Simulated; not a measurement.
# 87Sr fingerprints of the forms of SrH2O2

All values are calculated (DFT, PBE, plane waves and PAW, scalar-relativistic, 420 eV cutoff), not measured. Q(87Sr) = 305.0 mb, I = 9/2. The cells come from the Materials Project (computed, not necessarily observed phases), with the atoms as given. Calculated pressures reach 2 GPa in size and forces 0.4 eV/Å in them. Spin–orbit coupling is left out.

Task: Rank the structures by their largest 87Sr |C_Q|, smallest first.
A. Pnma, 20 atoms in the cell run; Sr site: 7 O at 2.53–2.73 Å
B. Pmc2_1, 20 atoms in the cell run; Sr sites: (1) 7 O at 2.54–2.79 Å. (2) 7 O at 2.50–2.88 Å.

Result: A (15.4 MHz), B (25.3 MHz).

Cost: of two timed runs behind this, the shorter took 10 s of wall time and the longer 34 s, on one thread of AMD EPYC 9R45 (Zen 5) or Intel Xeon Platinum 8488C (Sapphire Rapids). Shared hosts; development build.
